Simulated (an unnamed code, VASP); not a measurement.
**Si54HC54 (start site: H_i (antibonding, by C)) in two plane-wave programs**

Aim: how closely do two programs agree when they are given the same cell, functional and k mesh? Of the first pair: The structure shown is the start of the unnamed-code relaxation below; VASP solves that cell, so the two are compared at the walk's first step.

Calculated with the unnamed code; plane waves, with VASP 6.6.1 beside it; r2SCAN.

### 1. Starting point

The cell holds 109 atoms: 54 Si, 54 C and 1 H. Cell: a = 9.375 Å, b = 9.375 Å, c = 15.334 Å, α = 90.0°, β = 90.0°, γ = 120.0°. It derives from SiC (SiC (P6_3mc)). Nearest the centre at fractional (0.491, 0.509, 0.566): H109 at 0.05 Å, C83 at 1.08 Å, Si27 at 1.82 Å, Si53 at 1.83 Å, Si29 at 1.86 Å, C89 at 2.30 Å, C65 at 2.32 Å, C81 at 2.34 Å. The cell carries charge −1.

### 2. The unnamed code: relaxation, r2SCAN

The unnamed code runs on its PAW soft_1 files.

The two programs are compared at the cell with which this relaxation starts, whose forces are those of its first step.

The input, input.yaml:

```yaml
crystal:
  lattice:
    - [9.37453485, 0.0, 0.0]
    - [-4.68726743, 8.11858533, 0.0]
    - [0.0, 0.0, 15.33448237]
  atoms:
    - { symbol: Si, position: [0.11111111, 0.22222222, 0.8329854] }
    - { symbol: Si, position: [0.22222222, 0.11111111, 0.3329854] }
    - { symbol: Si, position: [0.22222222, 0.11111111, 0.66650102] }
[... 1 atom line left out ...]
    - { symbol: Si, position: [0.0, 0.0, 0.49972248] }
[... 2 atom lines left out ...]
    - { symbol: C, position: [0.0, 0.0, 0.37436694] }
    - { symbol: C, position: [0.11111111, 0.22222222, 0.70799668] }
[... 1 atom line left out ...]
    - { symbol: C, position: [0.22222222, 0.11111111, 0.54152848] }
[... 3 atom lines left out ...]
    - { symbol: Si, position: [0.22222222, 0.44444444, 0.66650102] }
[... 1 atom line left out ...]
    - { symbol: Si, position: [0.0, 0.33333333, 0.49972248] }
[... 1 atom line left out ...]
    - { symbol: C, position: [0.0, 0.33333333, 0.87436694] }
[... 1 atom line left out ...]
    - { symbol: C, position: [0.11111111, 0.55555556, 0.70799668] }
[... 1 atom line left out ...]
    - { symbol: C, position: [0.22222222, 0.44444444, 0.54152848] }
[... 1 atom line left out ...]
    - { symbol: Si, position: [0.11111111, 0.88888889, 0.8329854] }
    - { symbol: Si, position: [0.22222222, 0.77777778, 0.3329854] }
    - { symbol: Si, position: [0.22222222, 0.77777778, 0.66650102] }
[... 1 atom line left out ...]
    - { symbol: Si, position: [0.0, 0.66666667, 0.49972248] }
[... 2 atom lines left out ...]
    - { symbol: C, position: [0.0, 0.66666667, 0.37436694] }
    - { symbol: C, position: [0.11111111, 0.88888889, 0.70799668] }
[... 1 atom line left out ...]
    - { symbol: C, position: [0.22222222, 0.77777778, 0.54152848] }
[... 5 atom lines left out ...]
    - { symbol: Si, position: [0.33333333, 0.0, 0.49972248] }
[... 1 atom line left out ...]
    - { symbol: C, position: [0.33333333, 0.0, 0.87436694] }
[... 1 atom line left out ...]
    - { symbol: C, position: [0.44444444, 0.22222222, 0.70799668] }
[... 1 atom line left out ...]
    - { symbol: C, position: [0.55555556, 0.11111111, 0.54152848] }
[... 2 atom lines left out ...]
    - { symbol: Si, position: [0.55555556, 0.44444444, 0.3329854] }
    - { symbol: Si, position: [0.55555556, 0.44444444, 0.66650102] }
[... 1 atom line left out ...]
    - { symbol: Si, position: [0.33333333, 0.33333333, 0.49972248] }
[... 3 atom lines left out ...]
    - { symbol: C, position: [0.44444444, 0.55555556, 0.70799668] }
[... 1 atom line left out ...]
    - { symbol: C, position: [0.55555556, 0.44444444, 0.54152848] }
[... 3 atom lines left out ...]
    - { symbol: Si, position: [0.55555556, 0.77777778, 0.66650102] }
[... 1 atom line left out ...]
    - { symbol: Si, position: [0.33333333, 0.66666667, 0.49972248] }
[... 5 atom lines left out ...]
    - { symbol: C, position: [0.55555556, 0.77777778, 0.54152848] }
[... 3 atom lines left out ...]
    - { symbol: Si, position: [0.88888889, 0.11111111, 0.66650102] }
[... 1 atom line left out ...]
    - { symbol: Si, position: [0.66666667, 0.0, 0.49972248] }
[... 2 atom lines left out ...]
    - { symbol: C, position: [0.66666667, 0.0, 0.37436694] }
    - { symbol: C, position: [0.77777778, 0.22222222, 0.70799668] }
[... 1 atom line left out ...]
    - { symbol: C, position: [0.88888889, 0.11111111, 0.54152848] }
[... 2 atom lines left out ...]
    - { symbol: Si, position: [0.88888889, 0.44444444, 0.3329854] }
    - { symbol: Si, position: [0.88888889, 0.44444444, 0.66650102] }
[... 1 atom line left out ...]
    - { symbol: Si, position: [0.66666667, 0.33333333, 0.49972248] }
[... 8 atom lines left out ...]
    - { symbol: Si, position: [0.88888889, 0.77777778, 0.3329854] }
    - { symbol: Si, position: [0.88888889, 0.77777778, 0.66650102] }
[... 1 atom line left out ...]
    - { symbol: Si, position: [0.66666667, 0.66666667, 0.49972248] }
[... 2 atom lines left out ...]
    - { symbol: C, position: [0.66666667, 0.66666667, 0.37436694] }
    - { symbol: C, position: [0.77777778, 0.88888889, 0.70799668] }
[... 1 atom line left out ...]
    - { symbol: C, position: [0.88888889, 0.77777778, 0.54152848] }
[... 1 atom line left out ...]
    - { symbol: H, position: [0.490717, 0.509283, 0.565909] }
  host:
    repeats: [3, 3, 1]
    atoms:
      - { symbol: Si, position: [0.33333333, 0.66666667, 0.8329854] }
      - { symbol: Si, position: [0.66666667, 0.33333333, 0.3329854] }
      # ... 10 more atoms of the perfect host
total_charge: -1
basis:
  ecutwfc: 500
  xc_grid: 2
hamiltonian:
  xc: r2scan
  pseudopotentials: { kind: paw, paw: { folder: soft_1 } }
kpoints:
  mp_grid: { grid: [1, 1, 1], shift: [0.25, 0.25, 0.25] }
scf:
  occupations: { method: fixed }
  max_iter: 80
output:
  forces: true
  charged_corrections:
    epsilon: [7.09, 7.09, 7.35]
    static_epsilon: [10.43, 10.43, 10.95]
    defect_position: [0.490717, 0.509283, 0.565909]
relax:
  f_tol: 0.02
  max_steps: 80
  random_displacement: { amplitude: 0.05, seed: 6416 }
checkpoint:
  write: "../qm1.relax.run"
  compress: false
  write_wavefunctions: true
  write_every: 100000
```

Started as:

```
$ dft run input.yaml --threads 8 --pin off --max-ram 15073MiB --backend cpu --events-out ev --progress --plain --runs-dir out
```

Numbers of over 12 decimals in the logs are rounded to 6 here.

The log of the run:

```text
Engine: dft, aarch64-unknown-linux-gnu
Pseudopotentials: kind: paw
Pseudopotential: Si, paw, valence charge 4, recommended cutoff 500 eV (meta_gga), soft_1/Si.paw
Pseudopotential: C, paw, valence charge 4, recommended cutoff 500 eV (meta_gga), soft_1/C.paw
Pseudopotential: H, paw, valence charge 1, recommended cutoff 500 eV (meta_gga), soft_1/H.paw
Functional definition: r2SCAN
  parameter k0 = 0.174
  parameter k1 = 0.065
  parameter a1 = 4.9479
  exchange = r2scan_x(k0 = k0, k1 = k1, a1 = a1)
  correlation = r2scan_c
Crystal: 109 atoms, lattice volume = 1167.076 Å³
Basis set: ecut = 500 eV, 29623 PW (Γ), exchange–correlation on 144×144×240 points (8 copies of the dense FFT grid, shifted against one another)
Bands: 326, of which v1, the nominal top of the filled ones, is band 217 counted from 1 (216 counted from 0)
Symmetry: 1 space group operations
k-points: 1
Non-local potential: Si, projectors of the file, l = 0: 2, l = 1: 2, l = 2: 1
Non-local potential: C, projectors of the file, l = 0: 2, l = 1: 2, l = 2: 1
Non-local potential: H, projectors of the file, l = 0: 2, l = 1: 1
PAW form: soft (Blöchl's): semilocal exchange-correlation on the pseudo side does not see the compensation charge
PAW frozen core: Si, regenerated for the run's functional (the file was generated under x = pbe(κ = 0.804, μ = 0.219515), c = pbe(β = 0.066725))
PAW frozen core: C, regenerated for the run's functional (the file was generated under x = pbe(κ = 0.804, μ = 0.219515), c = pbe(β = 0.066725))
PAW one-centre angular grid: Si, 302 points (default); XC on 160 Gauss nodes
PAW one-centre angular grid: C, 302 points (default); XC on 219 of its mesh's 2255 points in the sphere
PAW one-centre angular grid: H, 302 points (default); XC on 160 Gauss nodes
Initial density: superposition of atomic densities (chi_scale 0.1, normalization cell, long waves kept (reshape's long-wave potential 0.02 eV rms))
Initial wavefunctions: pseudopotential atomic-orbital guess
Functional: x = r2scan, c = r2scan; τ floored in thin density (d = 2e-4 eV/Å³)
SCF iter   1: F=—  HF=-48183.651173 eV  |F-HF|=—  |Δ(HF+E_count)|=         —  Δρ=1.23e-1  dr2=2.22e2  dr2_τ=2.47e1  ethr=3.10e-3  ⟨swp⟩=5.0  Hψ=1111  notcnv=0  defer=105
preconditioner: auto → Resta (q_TF=auto, 2.314 Å⁻¹)  ε∞=3.9  [insulator: Δε(μ)=0.112 eV  Ē_g=13.271 eV  n_scr=244 (ndim 8)  ℏωp=22.6 eV  f_vac=0.000  ε∞_Penn≈3.9]
SCF iter   2: F=—  HF=-48129.390154 eV  |F-HF|=—  |Δ(HF+E_count)|=    5.43e1  Δρ=4.57e-2  dr2=2.24e1  dr2_τ=2.56e0  ethr=3.10e-3  ⟨swp⟩=4.0  Hψ=755  notcnv=0  defer=105
SCF iter   3: F=—  HF=-48131.072721 eV  |F-HF|=—  |Δ(HF+E_count)|=    1.68e0  Δρ=1.82e-2  dr2=2.64e0  dr2_τ=8.02e-2  ethr=3.10e-3  ⟨swp⟩=2.0  Hψ=501  notcnv=0  defer=105
SCF iter   4: F=—  HF=-48131.729944 eV  |F-HF|=—  |Δ(HF+E_count)|=   6.57e-1  Δρ=2.88e-3  dr2=1.58e0  dr2_τ=6.26e-3  ethr=6.08e-4  ⟨swp⟩=5.0  Hψ=522  notcnv=0  defer=107
SCF iter   5: F=—  HF=-48131.555707 eV  |F-HF|=—  |Δ(HF+E_count)|=   1.74e-1  Δρ=1.27e-3  dr2=2.76e-2  dr2_τ=9.45e-4  ethr=3.64e-4  ⟨swp⟩=3.0  Hψ=340  notcnv=0  defer=107
SCF iter   6: F=—  HF=-48131.562934 eV  |F-HF|=—  |Δ(HF+E_count)|=   7.23e-3  Δρ=4.82e-4  dr2=4.09e-2  dr2_τ=1.41e-4  ethr=6.36e-6  ⟨swp⟩=4.0  Hψ=444  notcnv=0  defer=107
SCF iter   7: F=—  HF=-48131.560864 eV  |F-HF|=—  |Δ(HF+E_count)|=   2.07e-3  Δρ=1.73e-4  dr2=4.23e-3  dr2_τ=2.18e-5  ethr=6.36e-6  ⟨swp⟩=3.0  Hψ=300  notcnv=0  defer=107
SCF iter   8: F=—  HF=-48131.560082 eV  |F-HF|=—  |Δ(HF+E_count)|=   7.82e-4  Δρ=4.94e-5  dr2=1.28e-4  dr2_τ=8.29e-7  ethr=9.74e-7  ⟨swp⟩=1.0  Hψ=326  notcnv=0  defer=107
SCF iter   9: F=—  HF=-48131.560079 eV  |F-HF|=—  |Δ(HF+E_count)|=   2.43e-6  Δρ=1.68e-5  dr2=2.80e-5  dr2_τ=3.16e-7  ethr=2.96e-8  ⟨swp⟩=3.0  Hψ=385  notcnv=0  defer=107
SCF iter  10: F=-48131.560076 eV  HF=-48131.560077 eV  |F-HF|=1.15e-6  |Δ(HF+E_count)|=   2.00e-6  Δρ=5.65e-6  dr2=1.38e-6  dr2_τ=1.24e-8  ethr=2.30e-9  ⟨swp⟩=4.0  Hψ=876  notcnv=0
SCF 1 converged in 10 iterations: F = -48131.560076 eV  dr2 = 1.38e-6
  greatest PAW one-centre occupation: 0.672 electrons in one spin orbital (limit 2), on the C atom at site 58 (counted from 0), in its partial waves of l = 0
relax step   1: F+E_penalty+E_count = -48131.56007624 eV  Δ(F+E_penalty+E_count) = +0.000e0 eV  max|allowed force component| = 4.097e0 eV/Å  Δτ_max = 0.0000 Å  (10 SCF iters, dr2 threshold 1.00e-5 eV, accepted)
Initial density: handed on by an earlier stage of this run
Initial wavefunctions: those handed on with the density
iter 1 solved again at ethr=2.52e-4 eV; its pass at ethr=3.10e-3 eV (dr2=1.09e0 eV) is discarded
SCF iter   1: F=—  HF=-48134.633406 eV  |F-HF|=—  |Δ(HF+E_count)|=         —  Δρ=8.48e-3  dr2=1.11e0  dr2_τ=9.50e-1  ethr=2.52e-4  ⟨swp⟩=1.0  Hψ=1121  notcnv=0  defer=105
[...]
- { symbol: Si, position: [0.109930, 0.222549, 0.165982] }
    - { symbol: Si, position: [-0.00111451, 0.00109238, 0.498785] }
    - { symbol: Si, position: [-0.00017913, 8.372916521360871e-5, 0.999146] }
    - { symbol: C, position: [3.3040268373900464e-5, -0.00030785, 0.873954] }
    - { symbol: C, position: [-0.00125215, 0.00117071, 0.373342] }
    - { symbol: C, position: [0.111332, 0.222916, 0.707398] }
    - { symbol: C, position: [0.221130, 0.111257, 0.206823] }
    - { symbol: C, position: [0.221551, 0.112622, 0.540238] }
    - { symbol: C, position: [0.109850, 0.222098, 0.042075] }
    - { symbol: Si, position: [0.111321, 0.555971, 0.832744] }
    - { symbol: Si, position: [0.220458, 0.445505, 0.331146] }
    - { symbol: Si, position: [0.222095, 0.445588, 0.665711] }
    - { symbol: Si, position: [0.110524, 0.556214, 0.165174] }
    - { symbol: Si, position: [-0.000984228, 0.334188, 0.498882] }
    - { symbol: Si, position: [-0.000247035, 0.333296, 0.999151] }
    - { symbol: C, position: [5.6734662361279664e-5, 0.332762, 0.873964] }
    - { symbol: C, position: [-0.0012705, 0.334835, 0.373411] }
    - { symbol: C, position: [0.110723, 0.555558, 0.707307] }
    - { symbol: C, position: [0.221122, 0.445495, 0.206933] }
    - { symbol: C, position: [0.221574, 0.444701, 0.540118] }
    - { symbol: C, position: [0.110677, 0.555680, 0.041227] }
    - { symbol: Si, position: [0.111141, 0.888667, 0.832670] }
    - { symbol: Si, position: [0.221135, 0.778827, 0.331944] }
    - { symbol: Si, position: [0.221627, 0.778276, 0.666161] }
    - { symbol: Si, position: [0.110581, 0.889343, 0.165075] }
    - { symbol: Si, position: [-0.00133028, 0.667510, 0.498986] }
    - { symbol: Si, position: [0.000311422, 0.666762, 0.998697] }
    - { symbol: C, position: [-0.000119014, 0.665875, 0.874863] }
    - { symbol: C, position: [-0.00150385, 0.667844, 0.373243] }
    - { symbol: C, position: [0.110439, 0.889557, 0.707659] }
    - { symbol: C, position: [0.221407, 0.778542, 0.207143] }
    - { symbol: C, position: [0.221407, 0.778525, 0.540611] }
    - { symbol: C, position: [0.110807, 0.889130, 0.041039] }
    - { symbol: Si, position: [0.446491, 0.227044, 0.833800] }
    - { symbol: Si, position: [0.554433, 0.111472, 0.331123] }
    - { symbol: Si, position: [0.554180, 0.111310, 0.665706] }
    - { symbol: Si, position: [0.443700, 0.222442, 0.165251] }
    - { symbol: Si, position: [0.332420, 0.00129197, 0.498996] }
    - { symbol: Si, position: [0.333093, -0.000485842, 0.998711] }
    - { symbol: C, position: [0.333944, -4.718118130568034e-5, 0.874914] }
    - { symbol: C, position: [0.332117, 0.00146938, 0.373260] }
    - { symbol: C, position: [0.439621, 0.213591, 0.708371] }
    - { symbol: C, position: [0.554487, 0.111302, 0.206860] }
    - { symbol: C, position: [0.555212, 0.112647, 0.540088] }
    - { symbol: C, position: [0.443924, 0.222105, 0.041276] }
    - { symbol: Si, position: [0.447060, 0.552769, 0.833805] }
    - { symbol: Si, position: [0.554436, 0.445488, 0.330820] }
    - { symbol: Si, position: [0.555351, 0.444563, 0.715760] }
[...]
- { symbol: Si, position: [0.667364, 0.332538, 0.494955] }
    - { symbol: Si, position: [0.667152, 0.332745, 0.999823] }
[...]
- { symbol: C, position: [0.887210, 0.444609, 0.540084] }
    - { symbol: C, position: [0.777722, 0.555957, 0.041259] }
    - { symbol: Si, position: [0.777701, 0.888688, 0.832917] }
    - { symbol: Si, position: [0.888474, 0.779447, 0.331083] }
    - { symbol: Si, position: [0.888589, 0.777651, 0.666047] }
    - { symbol: Si, position: [0.777436, 0.890034, 0.165989] }
    - { symbol: Si, position: [0.667578, 0.671403, 0.494964] }
    - { symbol: Si, position: [0.667100, 0.668124, 0.999936] }
    - { symbol: C, position: [0.668839, 0.670939, 0.876876] }
    - { symbol: C, position: [0.666443, 0.669908, 0.370732] }
    - { symbol: C, position: [0.776985, 0.888592, 0.707385] }
    - { symbol: C, position: [0.888655, 0.778827, 0.206825] }
    - { symbol: C, position: [0.887501, 0.778488, 0.540246] }
    - { symbol: C, position: [0.777906, 0.890056, 0.042102] }
    - { symbol: H, position: [0.554833, 0.444940, 0.594351] }
```

Run time: 3.1 min. Hardware: 8 threads of Arm Neoverse V2, shared host; peak memory 3.2 GiB.

Reading the cycles: dr2 is the Hartree energy of the density residual (eV), the measure of convergence; HF is the Harris–Foulkes estimate of the energy, which meets the free energy F at convergence.

### 3. VASP: single point, r2SCAN, start cell, pair 1

The same cell, functional and mesh now go to VASP, with its own data sets.

Lines of VASP's logs that name or quote its potential files are left out.

The input, INCAR:

```
SYSTEM = Si54HC54
PREC = Accurate
ENCUT = 580
EDIFF = 1E-06
NELM = 120
ISMEAR = 0
SIGMA = 0.01
LREAL = Auto
ALGO = Normal
METAGGA = R2SCAN
LASPH = .TRUE.
NELECT = 434
NBANDS = 296
LORBIT = 11
LWAVE = .FALSE.
LCHARG = .FALSE.
ISIF = 2
ISYM = 0
GGA_COMPAT = .FALSE.
EFERMI = MIDGAP
LMIXTAU = .TRUE.
NCORE = 2
```

The input, POSCAR:

```
Si54HC54
1.0
    9.3745348521      0.0000000000      0.0000000000
   -4.6872674261      8.1185853306      0.0000000000
    0.0000000000      0.0000000000     15.3344823687
Si C H
54 54 1
Direct
    0.1080446729      0.2222319439      0.8303196478
    0.2161821757      0.1083122199      0.3336079352
    0.2233911789      0.1104230557      0.6633956566
[... 1 atom line left out ...]
    0.9971072882      0.0017686579      0.5018256120
[... 2 atom lines left out ...]
    0.2262326400      0.4499898506      0.3317856370
    0.2256696127      0.4485580741      0.6642282247
[... 1 atom line left out ...]
    0.9965146388      0.3324645723      0.4970878584
[... 3 atom lines left out ...]
    0.2204397847      0.7717992415      0.6667629695
[... 1 atom line left out ...]
    0.0013068492      0.6664258340      0.4965833744
[... 1 atom line left out ...]
    0.4502749975      0.2251788859      0.8319356137
[... 1 atom line left out ...]
    0.5606028565      0.1138413852      0.6646369114
[... 1 atom line left out ...]
    0.3389428354      0.0034379142      0.4984334532
[... 1 atom line left out ...]
    0.4390829857      0.5542623273      0.8343473025
    0.5577686262      0.4430264453      0.3356078070
    0.5530548122      0.4470834329      0.6647051237
[... 1 atom line left out ...]
    0.3382129019      0.3363035417      0.4977596776
[... 2 atom lines left out ...]
    0.5603643813      0.7790789580      0.3310631476
    0.5561201097      0.7832167479      0.6657235474
[... 1 atom line left out ...]
    0.3331693103      0.6661419176      0.5029706784
[... 5 atom lines left out ...]
    0.6624826407      0.9950174817      0.5013355401
[... 1 atom line left out ...]
    0.7718092349      0.5512603265      0.8330505519
[... 1 atom line left out ...]
    0.8933704874      0.4458981279      0.6686851081
[... 1 atom line left out ...]
    0.6655283180      0.3355292688      0.4970002128
[... 2 atom lines left out ...]
    0.8935990438      0.7782460543      0.3347410677
    0.8870946840      0.7819829122      0.6665024456
[... 1 atom line left out ...]
    0.6640728765      0.6605676706      0.5000793516
[... 3 atom lines left out ...]
    0.1055700905      0.2173574494      0.7073749696
[... 1 atom line left out ...]
    0.2235551653      0.1146338878      0.5388667711
[... 3 atom lines left out ...]
    0.1067497665      0.5539074626      0.7102757523
[... 1 atom line left out ...]
    0.2226282250      0.4465013118      0.5384786915
[... 5 atom lines left out ...]
    0.2160695710      0.7747854760      0.5416636702
[... 3 atom lines left out ...]
    0.4497319966      0.2261337321      0.7065153384
[... 1 atom line left out ...]
    0.5549298065      0.1077603997      0.5441879810
[... 2 atom lines left out ...]
    0.3322371545      0.3322208107      0.3775569244
    0.4476659830      0.5591838744      0.7104869104
[... 1 atom line left out ...]
    0.5540482834      0.4482878299      0.5400804410
[... 2 atom lines left out ...]
    0.3382285982      0.6660447331      0.3737397756
    0.4408915757      0.8894170235      0.7057364403
[... 1 atom line left out ...]
    0.5611978322      0.7787417072      0.5408811201
[... 8 atom lines left out ...]
    0.6618246617      0.3303012644      0.3763469716
    0.7729166468      0.5502984594      0.7090077603
[... 1 atom line left out ...]
    0.8878504208      0.4386732238      0.5413850824
[... 2 atom lines left out ...]
    0.6702916506      0.6643824977      0.3735445294
    0.7811267282      0.8926294059      0.7055691702
[... 1 atom line left out ...]
    0.8933421166      0.7781806488      0.5395714574
[... 1 atom line left out ...]
    0.4947119271      0.5153004901      0.5655647704
```

The input, KPOINTS:

```
Points of the shifted mesh
1
Reciprocal
 0.2500000000  0.2500000000  0.2500000000 1
```

Potentials, in the order of the species: Si, C and H (PBE family, release 64).

Started as:

```
$ mpirun -np 8 vasp_std
```

The log of the run:

```text
[banner, memory and clock lines left out]
running    8 mpi-ranks, on    1 nodes
[...]
|                                                                             |
|               ----> ADVICE to this user running VASP <----                  |
|                                                                             |
|     You enforced a specific xc type in the INCAR file but a different       |
|     [... a line on the potential file left out ...]
|     I HOPE YOU KNOW WHAT YOU ARE DOING!                                     |
|                                                                             |

 LDA part: xc-table for (None), standard interpolation
 POSCAR, INCAR and KPOINTS ok, starting setup
[...]
entering main loop
       N       E                     dE             d eps       ncg     rms          rms(c)
DAV:   1     0.120622684586E+04    0.12062E+04   -0.21648E+05   592   0.149E+03
DAV:   2    -0.102355533158E+04   -0.22298E+04   -0.21082E+04   720   0.252E+02
DAV:   3    -0.118625703234E+04   -0.16270E+03   -0.16097E+03   736   0.629E+01
DAV:   4    -0.119013993592E+04   -0.38829E+01   -0.38654E+01   728   0.105E+01
DAV:   5    -0.119024569926E+04   -0.10576E+00   -0.10557E+00   736   0.165E+00BRMIX: very serious problems
 the old and the new charge density differ
 old charge density:   433.00000 new  434.00000
    0.640E+01
DAV:   6    -0.109125185100E+04    0.98994E+02   -0.28776E+02   680   0.228E+01    0.355E+01
DAV:   7    -0.103898538267E+04    0.52266E+02   -0.19320E+01   720   0.804E+00    0.147E+01
DAV:   8    -0.108674675962E+04   -0.47761E+02   -0.13275E+01   624   0.756E+00    0.999E+00
DAV:   9    -0.105767447819E+04    0.29072E+02   -0.42346E+00   640   0.441E+00    0.431E+00
[...]
DAV:  25    -0.103223088189E+04    0.71884E-05   -0.37200E-06   536   0.526E-03    0.181E-02
DAV:  26    -0.103223088060E+04    0.12914E-05   -0.51429E-06   592   0.557E-03    0.657E-03
DAV:  27    -0.103223088109E+04   -0.49420E-06   -0.75383E-07   360   0.194E-03
   1 F= -.10322309E+04 E0= -.10322309E+04  d E =-.969187E-22
```

Hardware: 8 MPI ranks of Intel Xeon Platinum 8488C (Sapphire Rapids), shared host.

OUTCAR, selected parts (step 3):

```text
  FREE ENERGIE OF THE ION-ELECTRON SYSTEM (eV)
  ---------------------------------------------------
  free  energy   TOTEN  =     -1032.2308810931 eV

  energy  without entropy=    -1032.2308810931  energy(sigma->0) =    -1032.23088109
```

The run ends at a pressure of -7.10 GPa, with forces up to 4.9 eV/Å.

(Continued in part 2 of 2.)

[Lines on the potential files, build, host, timing and source positions are cut from VASP's logs without a mark.]

[Logs are printed without paths, hosts, clocks, repeated set-up lines and the standing remarks that a program may print on its own settings, such as how far it seeks lower states.]

[Hosts, paths, dates, database ids (printed as entryN), source tags and the programs' standing remarks are cut or masked in the printed files.]

[VASP runs that did not converge can be left out without a line of their own.]
